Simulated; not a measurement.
The system is Tl.

```
Tl
1.0
     3.45600    0.00000    0.00000
    -1.72800    2.99298    0.00000
     0.00000    0.00000    5.52500
Tl
2
Direct
  0.66667 0.33333 0.75000
  0.33333 0.66667 0.25000
```

Base run:

```yaml
Program: an electronic-structure code
Functional: LDA
Potentials_or_basis: all-electron LAPW, scalar-relativistic
Cutoff: 167 eV (chosen from the basis error)
Basis_error_allowed: 0.001 eV/atom
k_mesh: 9 × 9 × 5
Occupations: fermi-dirac, width 0.05 eV
Spin: no spin polarisation
```

Its results: pressure -1.6 GPa.

Q: The run is repeated on the same cell with these changes: functional from LDA to r2SCAN. What comes out?

A: Pressure 2.1 GPa.

Time and hardware: of two timed runs behind this (inputs of 2 atoms), the shorter took 16 s of wall time and the longer 21 s, on one thread of Arm Neoverse V1. The hosts were shared, so the times are rough. The program was a development build.
